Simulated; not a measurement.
Input and command of a plane-wave DFT calculation:

```yaml
crystal:
  lattice:
    - [3.25713702, 0.0, -4.03634474]
    - [3.25713702, 0.0, 4.03634474]
    - [-1.62856851, -6.45357057, 0.0]
  atoms:
    - { symbol: Sc, position: [0.787317265, 0.537039735, 0.648714] }
    - { symbol: Sc, position: [0.287317265, 0.037039735, 0.648714] }
    - { symbol: Sc, position: [0.212960265, 0.462682735, 0.351286] }
    - { symbol: Sc, position: [0.712960265, 0.962682735, 0.351286] }
    - { symbol: H, position: [0.20847649, 0.7754454, 0.96784378] }
    - { symbol: H, position: [0.70847649, 0.2754454, 0.96784378] }
    - { symbol: H, position: [0.9745546, 0.04152351, 0.03215622] }
    - { symbol: H, position: [0.4745546, 0.54152351, 0.03215622] }
    - { symbol: O, position: [0.98288885, 0.73200983, 0.42979736] }
    - { symbol: O, position: [0.48288885, 0.23200983, 0.42979736] }
    - { symbol: O, position: [0.01799017, 0.26711115, 0.57020264] }
    - { symbol: O, position: [0.51799017, 0.76711115, 0.57020264] }
    - { symbol: O, position: [0.09297233, 0.83776098, 0.86146662] }
    - { symbol: O, position: [0.59297233, 0.33776098, 0.86146662] }
    - { symbol: O, position: [0.91223902, 0.15702767, 0.13853338] }
    - { symbol: O, position: [0.41223902, 0.65702767, 0.13853338] }
  symmetry: { detect: false }
basis:
  ecutwfc: 420
kpoints:
  mp_grid: { grid: [2, 2, 2], shift: [0.5, 0.5, 0.5] }
hamiltonian:
  xc: pbesol
scf:
  occupations: { method: gaussian, width: 0.1 }
output:
  forces: true
  stress: true
  eigenvalues: true
```

```bash
dft run input.yaml --threads 4 --pin off --max-ram 5120MiB --backend cpu --events-out ev --progress --plain --runs-dir out
```

Processor: Intel(R) Xeon(R) Platinum 8259CL CPU @ 2.50GHz (Skylake/Cascade Lake), 4 threads, on a host shared with other jobs.

Q: Estimate time, memory and problem size.

A: About 1.7 s on 4 threads of Intel(R) Xeon(R) Platinum 8259CL CPU @ 2.50GHz (Skylake/Cascade Lake), on a shared host, peak memory 0.54 GiB. It solves 64 bands at 4 k points (the mesh reduced by the symmetry that the task leaves, which can be less than the crystal's) with about 3301 plane waves, in 9 SCF iterations.
